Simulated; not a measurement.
Crystal: BaNi2As2.

```
CELL_PARAMETERS angstrom
-2.05202 2.05202 5.98451
2.05202 -2.05202 5.98451
2.05202 2.05202 -5.98451
ATOMIC_POSITIONS crystal
Ba 0.00000 0.00000 0.00000
As 0.65624 0.65624 0.00000
As 0.34376 0.34376 0.00000
Ni 0.25000 0.75000 0.50000
Ni 0.75000 0.25000 0.50000
```

The cell is a database's computed one.

| Property | Result |
| --- | --- |
| Program | unnamed code |
| Task | single point |
| Functional | PBE |
| Potentials or basis | built-in PAW |
| Cutoff | 420 eV (not typed: the program's choice for these potentials) |
| k mesh | 9 × 9 × 9 |
| Occupations | fermi-dirac, width 0.05 eV |
| Spin | collinear spin, ferromagnetic start |
| Starting moments | [0.0, 0.0, 0.0, 1.0, 1.0] μB |

On this cell: pressure 1.6 GPa; largest force 0.378 eV/Å; net moment 0.00 μB per cell; band gap on the k mesh none (metal or under the smearing width).

The same run follows on a disturbed copy (atoms moved at random, drawn with an rms of 0.05 Å):

```xyz
5
Lattice="-2.0520 2.0520 5.9845 2.0520 -2.0520 5.9845 2.0520 2.0520 -5.9845" Properties=species:S:1:pos:R:3 pbc="T T T"
Ba    0.0706   -0.0022    0.0065
As   -0.0259    0.0590    7.8561
As   -0.0203    0.0400    4.1057
Ni    2.0092   -0.0060    2.9594
Ni    0.0254    2.0672    2.9946
```

What changes?

The energy (extrapolated to zero smearing) moves by +10.2 meV/atom; pressure 2.0 GPa; largest force 0.955 eV/Å; net moment 0.00 μB per cell; band gap on the k mesh none (metal or under the smearing width).

Forces on the atoms (eV/Å):
```
Ba  -0.244  0.126 -0.063
As   0.498 -0.609 -0.542
As  -0.058 -0.227  0.358
Ni   0.122  0.516  0.243
Ni  -0.319  0.193  0.004
```

Stress tensor (GPa, compression positive):
```
 1.95 -0.03 -0.83
-0.03  2.79  0.52
-0.83  0.52  1.39
```

Caveats: the starting moments weren't kept.

Time and hardware: of two timed runs behind this (PBE single point; inputs of 5 atoms), the shorter took 45 s of wall time and the longer 6.2 min, on 2 threads of Arm Neoverse V1. Launch command: `dft run input.yaml --threads 2 --pin off --max-ram 5120MiB --backend cpu --events-out ev --progress --plain --runs-dir out`. The hosts were shared with other jobs. The program was a development build.
